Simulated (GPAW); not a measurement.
# CaCl2 (P4_2/mnm) in GPAW: further runs

One crystal, CaCl2, is run at these levels: LDA, PBE, PBEsol; tasks: relaxation of cell and atoms.

Everything below comes from runs of GPAW 26.7.0. Logs are shortened: lines on timing, memory, paths and dates and some standing lists are left out, and cuts for length are marked. The log counts tension as positive stress, the text compression.

**1. Starting point**

It takes space group P4_2/mnm (No. 136, tetragonal). Conventional cell: a = 6.405 Å, b = 6.405 Å, c = 4.184 Å, α = 90.00°, β = 90.00°, γ = 90.00°. Ca (site symmetry mmm) has 6 Cl at 2.75 Å as nearest neighbours. Cl (site symmetry m2m) is surrounded by 3 Ca at 2.75 Å.

The cell comes from a database or a generator and needn't be the stable form of this composition.

**2. Relaxation of cell and atoms, LDA**

Input file run.py:

```python
from ase import Atoms
from ase.filters import FrechetCellFilter
from ase.io import write
from ase.optimize import BFGS
from gpaw import GPAW, PW

atoms = Atoms(['Ca', 'Ca', 'Cl', 'Cl', 'Cl', 'Cl'],
              cell=[[6.40523845, 0.0, 0.0],
                    [0.0, 6.40523845, 0.0],
                    [0.0, 0.0, 4.18432545]],
              scaled_positions=[[0.0, 0.0, 0.0],
                                [0.5, 0.5, 0.5],
                                [0.19679613, 0.80320387, 0.5],
                                [0.30320387, 0.30320387, 0.0],
                                [0.80320387, 0.19679613, 0.5],
                                [0.69679613, 0.69679613, 0.0]],
              pbc=True)

calc = GPAW(mode=PW(600),
            xc='LDA',
            kpts={'size': (3, 3, 5), 'gamma': True},
            occupations={'name': 'fermi-dirac', 'width': 0.05},
            nbands=40,
            convergence={'density': 1e-05, 'forces': 0.0001},
            maxiter=150,
            txt='gpaw.txt')
atoms.calc = calc
opt = BFGS(FrechetCellFilter(atoms), trajectory='relax.traj', logfile='-')
done = opt.run(fmax=0.02, steps=60)
calc.write('gs.gpw')
write('result.traj', atoms)
print('Converged:', done)
print('Cell:', atoms.cell.cellpar().round(4))
print('Volume:', round(atoms.get_volume(), 4))
print(atoms.get_scaled_positions().round(5))
```

Potentials or basis: the program's PAW data sets (release 1.2.1) made for this functional, pw.

Run with:

```console
$ OMP_NUM_THREADS=1 python run.py
```

gpaw.txt:

```text
__  _  _
 | _ |_)|_||  |
 |__||  | ||/\| - 26.7.0

Input parameters:
  mode=PW(ecut=600.0),
  convergence={'density': 1e-05, 'forces': 0.0001},
  kpts=MonkhorstPack(size=(3, 3, 5), gamma=True),
  maxiter=150,
  nbands=40,
  occupations=Occupations(name='fermi-dirac', width=0.05),
  xc=XC(name='LDA')

Diagonalizing LCAO Hamiltonian
Converting LCAO to pw mode
     .---------------.
    /|               |
   / |               |
  /  | Cl            |
 *   |               |
 |   .-----Ca--------.
 |  /          Cl   /
 | /               /
 |/    Cl         /
 Ca--------------*

Atoms  # Å, Bohr magnetons
|   | symbol |        x |        y |        z |    initial magnetic moments |
|---|--------|----------|----------|----------|-----------------------------|
| 0 |     Ca | 0.000000 | 0.000000 | 0.000000 | ( 0.0000,  0.0000,  0.0000) |
| 1 |     Ca | 3.202619 | 3.202619 | 2.092163 | ( 0.0000,  0.0000,  0.0000) |
| 2 |     Cl | 1.260526 | 5.144712 | 2.092163 | ( 0.0000,  0.0000,  0.0000) |
| 3 |     Cl | 1.942093 | 1.942093 | 0.000000 | ( 0.0000,  0.0000,  0.0000) |
| 4 |     Cl | 5.144712 | 1.260526 | 2.092163 | ( 0.0000,  0.0000,  0.0000) |
| 5 |     Cl | 4.463145 | 4.463145 | 0.000000 | ( 0.0000,  0.0000,  0.0000) |

Unit cell  # Å
| periodic |        x |        y |        z |  lengths |    angles |
|----------|----------|----------|----------|----------|-----------|
|      yes | 6.405238 | 0.000000 | 0.000000 | 6.405238 | 90.000000 |
|      yes | 0.000000 | 6.405238 | 0.000000 | 6.405238 | 90.000000 |
|      yes | 0.000000 | 0.000000 | 4.184325 | 4.184325 | 90.000000 |

Number of symmetries: 8
Symmetry operations  # r_c * U_cc + t_c -> r_c
|   | kind |            matrix            |
|---|------|------------------------------|
| 0 |  E   |  1, 0, 0,  0, 1, 0,  0, 0, 1 |
| 1 |  σ   |  1, 0, 0,  0, 1, 0,  0, 0,-1 |
| 2 |  σ   |  0, 1, 0,  1, 0, 0,  0, 0, 1 |
| 3 |  C2  |  0, 1, 0,  1, 0, 0,  0, 0,-1 |
| 4 |  σ   |  0,-1, 0, -1, 0, 0,  0, 0, 1 |
| 5 |  C2  |  0,-1, 0, -1, 0, 0,  0, 0,-1 |
| 6 |  C2  | -1, 0, 0,  0,-1, 0,  0, 0, 1 |
| 7 |  i   | -1, 0, 0,  0,-1, 0,  0, 0,-1 |
[... 192 lines left out ...]
Gap: 5.050 eV
Transition (v -> c):
  (s=0, k=0, n=23, [0.00, 0.00, 0.00]) -> (s=0, k=0, n=24, [0.00, 0.00, 0.00])
No difference between direct/indirect transitions

Stress tensor  # eV/Ang^3
|        x |        y |        z |
|----------|----------|----------|
| 0.016392 | 0.000000 | 0.000000 |
| 0.000000 | 0.016392 | 0.000000 |
| 0.000000 | 0.000000 | 0.019217 |

[... 257 lines left out ...]
|  0.04704 | -0.04704 | 0.00000 |  # Cl   4
| -0.04704 | -0.04704 | 0.00000 |  # Cl   5
[... 672 lines left out ...]
SCF iterations
|iter     | |      energy | eigst |  dens |force |
|---------|-|-------------|-------|-------|------|
|iter:   1| |  -28.249104 | -2.26 |       |      |
|iter:   2| |  -28.246705 | -4.37 | -2.23 |      |
|iter:   3| |  -28.235781c| -2.97 | -2.28 |      |
|iter:   4| |  -28.235755c| -5.23 | -3.30 |      |
|iter:   5| |  -28.235746c| -6.32 | -3.49 |      |
|iter:   6| |  -28.235745c| -7.26 | -4.33 |      |
|iter:   7| |  -28.235745c| -7.95c| -4.80 |      |
|iter:   8| |  -28.235745c| -8.87c| -5.63c|      |
|iter:   9| |  -28.235745c| -9.53c| -6.33c|-3.99 |
|iter:  10| |  -28.235745c|-10.04c| -6.69c|-4.50c|

Converged in 10 steps
Energy contributions relative to reference atoms: (reference = -87009.344242)

Energy contributions:
  Kinetic:          28.671378
  Coulomb:         -25.691004
  Zero:             -1.099721
  External:          0.000000
  Xc:              -30.116398
  Entropy:          -0.000000
  Spinorbit:         0.000000
  ----------------------------
  Free energy:     -28.235745
  Extrapolated:    -28.235745
[... 56 lines left out ...]
             Cl
       Ca

Atoms  # Å, Bohr magnetons
|   | symbol |        x |        y |        z |    initial magnetic moments |
|---|--------|----------|----------|----------|-----------------------------|
| 0 |     Ca | 0.000000 | 0.000000 | 0.000000 | ( 0.0000,  0.0000,  0.0000) |
| 1 |     Ca | 3.127101 | 3.127101 | 2.039678 | ( 0.0000,  0.0000,  0.0000) |
| 2 |     Cl | 1.231637 | 5.022566 | 2.039678 | ( 0.0000,  0.0000,  0.0000) |
| 3 |     Cl | 1.895463 | 1.895463 | 0.000000 | ( 0.0000,  0.0000,  0.0000) |
| 4 |     Cl | 5.022566 | 1.231637 | 2.039678 | ( 0.0000,  0.0000,  0.0000) |
| 5 |     Cl | 4.358739 | 4.358739 | 0.000000 | ( 0.0000,  0.0000,  0.0000) |

Unit cell  # Å
| periodic |        x |        y |         z |  lengths |    angles |
|----------|----------|----------|-----------|----------|-----------|
|      yes | 6.254202 | 0.000000 | -0.000000 | 6.254202 | 90.000000 |
|      yes | 0.000000 | 6.254202 | -0.000000 | 6.254202 | 90.000000 |
|      yes | 0.000000 | 0.000000 |  4.079356 | 4.079356 | 90.000000 |

Number of symmetries: 8
Symmetry operations  # r_c * U_cc + t_c -> r_c
|   | kind |            matrix            |
|---|------|------------------------------|
| 0 |  E   |  1, 0, 0,  0, 1, 0,  0, 0, 1 |
| 1 |  σ   |  1, 0, 0,  0, 1, 0,  0, 0,-1 |
| 2 |  σ   |  0, 1, 0,  1, 0, 0,  0, 0, 1 |
| 3 |  C2  |  0, 1, 0,  1, 0, 0,  0, 0,-1 |
| 4 |  σ   |  0,-1, 0, -1, 0, 0,  0, 0, 1 |
| 5 |  C2  |  0,-1, 0, -1, 0, 0,  0, 0,-1 |
| 6 |  C2  | -1, 0, 0,  0,-1, 0,  0, 0, 1 |
| 7 |  i   | -1, 0, 0,  0,-1, 0,  0, 0,-1 |
[... 218 lines left out ...]
             Cl
       Ca

Atoms  # Å, Bohr magnetons
|   | symbol |         x |         y |        z |    initial magnetic moments |
|---|--------|-----------|-----------|----------|-----------------------------|
| 0 |     Ca | -0.000000 | -0.000000 | 0.000000 | ( 0.0000,  0.0000,  0.0000) |
| 1 |     Ca |  3.123009 |  3.123009 | 2.037519 | ( 0.0000,  0.0000,  0.0000) |
| 2 |     Cl |  1.232163 |  5.013855 | 2.037519 | ( 0.0000,  0.0000,  0.0000) |
| 3 |     Cl |  1.890845 |  1.890845 | 0.000000 | ( 0.0000,  0.0000,  0.0000) |
| 4 |     Cl |  5.013855 |  1.232163 | 2.037519 | ( 0.0000,  0.0000,  0.0000) |
| 5 |     Cl |  4.355173 |  4.355173 | 0.000000 | ( 0.0000,  0.0000,  0.0000) |

Unit cell  # Å
| periodic |        x |        y |         z |  lengths |    angles |
|----------|----------|----------|-----------|----------|-----------|
|      yes | 6.246018 | 0.000000 | -0.000000 | 6.246018 | 90.000000 |
|      yes | 0.000000 | 6.246018 | -0.000000 | 6.246018 | 90.000000 |
|      yes | 0.000000 | 0.000000 |  4.075039 | 4.075039 | 89.999999 |

Number of symmetries: 8
Symmetry operations  # r_c * U_cc + t_c -> r_c
|   | kind |            matrix            |
|---|------|------------------------------|
| 0 |  E   |  1, 0, 0,  0, 1, 0,  0, 0, 1 |
| 1 |  σ   |  1, 0, 0,  0, 1, 0,  0, 0,-1 |
| 2 |  σ   |  0, 1, 0,  1, 0, 0,  0, 0, 1 |
| 3 |  C2  |  0, 1, 0,  1, 0, 0,  0, 0,-1 |
| 4 |  σ   |  0,-1, 0, -1, 0, 0,  0, 0, 1 |
| 5 |  C2  |  0,-1, 0, -1, 0, 0,  0, 0,-1 |
| 6 |  C2  | -1, 0, 0,  0,-1, 0,  0, 0, 1 |
| 7 |  i   | -1, 0, 0,  0,-1, 0,  0, 0,-1 |
[... 201 lines left out ...]
Forces  # eV/Ang
|        x |        y |       z |
|----------|----------|---------|
|  0.00000 |  0.00000 | 0.00000 |  # Ca   0
|  0.00000 |  0.00000 | 0.00000 |  # Ca   1
| -0.00396 |  0.00396 | 0.00000 |  # Cl   2
|  0.00396 |  0.00396 | 0.00000 |  # Cl   3
|  0.00396 | -0.00396 | 0.00000 |  # Cl   4
| -0.00396 | -0.00396 | 0.00000 |  # Cl   5

# Writing to gs.gpw (mode='')
```

Wall time 6 min (1 thread of Arm Neoverse V1, shared host); peak memory 0.31 GiB.

Results:

```
Free energy                            : -28.2401 eV
Relaxed volume                         : 26.50 Å³/atom
Relaxed cell                           : a = 6.246 Å, b = 6.246 Å, c = 4.075 Å, α = 90.00°, β = 90.00°, γ = 90.00°
Space group after relaxing (to 0.05 Å) : P4_2/mnm (No. 136)
Energy gained by relaxing              : 18.6 meV/atom
Ionic steps                            : 7
Pressure after relaxing                : -0.1 GPa
Largest force after relaxing           : 0.006 eV/Å
Band gap on the k mesh                 : 5.06 eV, direct
```

Forces on the atoms (eV/Å):
```
Ca   0.000  0.000  0.000
Ca   0.000  0.000  0.000
Cl  -0.004  0.004  0.000
Cl   0.004  0.004  0.000
Cl   0.004 -0.004  0.000
Cl  -0.004 -0.004  0.000
```

Step by step:
| step | energy change (eV) | largest force (eV/Å) | pressure (GPa) | volume (Å³) |
| --- | --- | --- | --- | --- |
| 1 | 0.0000 | 0.0759 | -2.78 | 171.67 |
| 2 | -0.0103 | 0.0665 | -2.67 | 171.06 |
| 3 | -0.1020 | 0.1741 | 0.16 | 158.77 |
| 4 | -0.1055 | 0.1305 | -0.20 | 160.00 |
| 5 | -0.1070 | 0.1081 | -0.25 | 160.11 |
| 6 | -0.1113 | 0.0100 | -0.21 | 159.56 |
| 7 | -0.1113 | 0.0056 | -0.08 | 158.98 |

Final structure:
```xyz
6
Lattice="6.2460 0.0000 0.0000 0.0000 6.2460 0.0000 0.0000 0.0000 4.0750" Properties=species:S:1:pos:R:3 pbc="T T T"
Ca    0.0000    0.0000    0.0000
Ca    3.1230    3.1230    2.0375
Cl    1.2322    5.0139    2.0375
Cl    1.8908    1.8908    0.0000
Cl    5.0139    1.2322    2.0375
Cl    4.3552    4.3552    0.0000
```

Levels at points of the mesh, in eV from the valence-band top:
| k point | band 22 | band 23 | band 24 | band 25 | band 26 | band 27 |
| --- | --- | --- | --- | --- | --- | --- |
| (0.00, 0.00, 0.00) | -0.26 | -0.26 | 0.00 | 5.06 | 5.28 | 5.82 |

Caveat: the real-space grid changes only in steps as the cell moves; an odd mesh through Γ misses points on the zone boundary, where band edges often lie.

**3. Relaxation of cell and atoms, PBE**

Changes to run.py since step 2:

```diff
@@ -19,3 +19,3 @@
 calc = GPAW(mode=PW(600),
-            xc='LDA',
+            xc='PBE',
             kpts={'size': (3, 3, 5), 'gamma': True},
```

Potentials or basis: GPAW PAW data sets (gpaw-data 1.2.1), pw.

Run with:

```console
$ OMP_NUM_THREADS=1 python run.py
```

It took 2.8 min on 1 thread of Arm Neoverse V1, shared host; peak memory 0.31 GiB.

Results (log left out):

| Quantity | Value |
| --- | --- |
| Free energy | -25.7547 eV |
| Relaxed volume | 29.16 Å³/atom |
| Relaxed cell | a = 6.447 Å, b = 6.447 Å, c = 4.209 Å, α = 90.00°, β = 90.00°, γ = 90.00° |
| Space group after relaxing (to 0.05 Å) | P4_2/mnm (No. 136) |
| Energy gained by relaxing | 1.4 meV/atom |
| Ionic steps | 3 |
| Pressure after relaxing | 0.0 GPa |
| Largest force after relaxing | 0.015 eV/Å |
| Band gap on the k mesh | 5.33 eV, direct |

Forces in eV/Å, atoms in the order of the input:
```
Ca   0.000  0.000  0.000
Ca   0.000  0.000  0.000
Cl  -0.011  0.011  0.000
Cl   0.010  0.010  0.000
Cl   0.011 -0.011  0.000
Cl  -0.010 -0.010  0.000
```

Stress tensor (GPa, compression positive):
```
 0.05  0.00  0.00
 0.00  0.05  0.00
 0.00  0.00 -0.08
```

Step by step:
```csv
step,energy change (eV),largest force (eV/Å),pressure (GPa),volume (Å³)
1,0.0000,0.0064,0.65,171.67
2,-0.0006,0.0068,0.62,171.81
3,-0.0087,0.0149,0.01,174.93
```

Final structure:
```xyz
6
Lattice="6.4470 0.0000 0.0000 0.0000 6.4470 0.0000 0.0000 0.0000 4.2087" Properties=species:S:1:pos:R:3 pbc="T T T"
Ca    0.0000    0.0000    0.0000
Ca    3.2235    3.2235    2.1044
Cl    1.2671    5.1799    2.1044
Cl    1.9564    1.9564    0.0000
Cl    5.1799    1.2671    2.1044
Cl    4.4906    4.4906    0.0000
```

Levels at points of the mesh, in eV from the valence-band top:
```tsv
k point	band 21	band 22	band 23	band 24	band 25	band 26	band 27	band 28
(0.00, 0.00, 0.00)	-0.51	-0.25	-0.25	0.00	5.33	5.46	5.82	6.22
```

Caveat: the real-space grid changes only in steps as the cell moves; an odd mesh through Γ misses points on the zone boundary, where band edges often lie.

(Continued in part 2 of 2.)
